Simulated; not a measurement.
A plane-wave DFT run (scalar-relativistic PAW potentials unless the input names others): input and command.

```yaml
crystal:
  lattice:
    - [0.0, 2.10407042, 2.10407042]
    - [2.10407042, 0.0, 2.10407042]
    - [2.10407042, 2.10407042, 0.0]
  atoms:
    - { symbol: Pb, position: [0.0, 0.0, 0.0] }
    - { symbol: F, position: [0.25, 0.25, 0.25] }
    - { symbol: F, position: [0.75, 0.75, 0.75] }
basis:
  ecutwfc: 420
kpoints:
  mp_grid: { grid: [8, 8, 8] }
hamiltonian:
  xc: pbe
scf:
  occupations: { method: gaussian, width: 0.02 }
  max_iter: 80
output:
  forces: true
  eigenvalues: true
  stress: true
```

```bash
dft run input.yaml --threads 1 --pin off --max-ram 1331MiB --backend cpu --events-out ev --progress --plain --runs-dir out
```

Abridged log:
```
Basis set: ecut = 420 eV, 339 PW (Γ), exchange–correlation on 40×40×40 points (8 copies of the dense FFT grid, shifted against one another)
Bands: 18, of which v1, the nominal top of the filled ones, is band 14 counted from 1 (13 counted from 0)
Symmetry: 48 space group operations
k-points: 29 of 512
SCF iter   1: F=—  HF=-13490.978687 eV  |F-HF|=—  |Δ(HF+E_count)|=         —  Δρ=8.64e-2  dr2=1.30e0  ethr=1.77e-3  ⟨swp⟩=10.5  Hψ=3742  notcnv=0
SCF iter   2: F=—  HF=-13490.678976 eV  |F-HF|=—  |Δ(HF+E_count)|=   3.00e-1  Δρ=1.51e-2  dr2=1.60e-2  ethr=1.77e-3  ⟨swp⟩=4.0  Hψ=1684  notcnv=0  defer=2
SCF iter   3: F=—  HF=-13490.686506 eV  |F-HF|=—  |Δ(HF+E_count)|=   7.53e-3  Δρ=6.46e-3  dr2=2.85e-3  ethr=5.71e-5  ⟨swp⟩=3.8  Hψ=1284  notcnv=0  defer=2
SCF iter   4: F=—  HF=-13490.688953 eV  |F-HF|=—  |Δ(HF+E_count)|=   2.45e-3  Δρ=4.63e-4  dr2=1.65e-5  ethr=1.02e-5  ⟨swp⟩=3.5  Hψ=1254  notcnv=0  defer=2
SCF iter   5: F=—  HF=-13490.689007 eV  |F-HF|=—  |Δ(HF+E_count)|=   5.38e-5  Δρ=1.28e-4  dr2=1.10e-6  ethr=5.89e-8  ⟨swp⟩=4.3  Hψ=1442  notcnv=0  defer=2
SCF iter   6: F=-13490.689007 eV  HF=-13490.689007 eV  |F-HF|=1.36e-8  |Δ(HF+E_count)|=   2.19e-7  Δρ=1.57e-5  dr2=2.33e-8  ethr=3.57e-10  ⟨swp⟩=11.6  Hψ=3778  notcnv=0
SCF 1 converged in 6 iterations: F = -13490.689007 eV  dr2 = 2.33e-8
SCF converged after 6 iterations
Free energy (F): -13490.689007 eV
Harris-Foulkes:  -13490.689007 eV  (|F-HF|=1.36e-8)
Internal energy: -13490.688403 eV  (E = F + TS)
E sigma→0 (E₀):  -13490.688705 eV
Entropy (-TS):   -0.000604 eV (-0.201 meV/atom)
Fermi energy:    34.272120 eV
--- Forces (eV/Å), atoms counted from 1 ---
  atom   1  Pb     0.00000000     0.00000000     0.00000000
  atom   2  F      0.00000000     0.00000000     0.00000000
  atom   3  F      0.00000000     0.00000000     0.00000000
--- Stress (GPa, compression-positive) ---
      751.847699       0.000000       0.000000
        0.000000     751.847699       0.000000
        0.000000       0.000000     751.847699
  P = ⅓ Tr σ = 751.8477 GPa (7518.477 kbar)
```

**Question.** The run was meant for a cell not far from equilibrium. What is wrong with this input?

**Answer.** The fault is a lattice far too small (lattice vectors times 0.700). Setting it back cures it. The run converged all the same, with an energy at zero smearing 11.3 eV/atom above the reference's, pressure 751.85 GPa, largest force 0.000 eV/Å, no gap on the mesh, so convergence alone doesn't show that an input is right. A reference run of the cell with lattice vectors 0.0000 3.0058 3.0058; 3.0058 0.0000 3.0058; 3.0058 3.0058 0.0000 Å and the atoms in their places converged with pressure -0.36 GPa, largest force 0.000 eV/Å, gap on the mesh 4.42 eV.

Time and hardware: of two timed runs behind this (inputs of 3 atoms), the shorter took 0.65 s of wall time and the longer 1.3 s, on one thread (processor not recorded). For example: PBE single point, 1.3 s. The program was a development build.
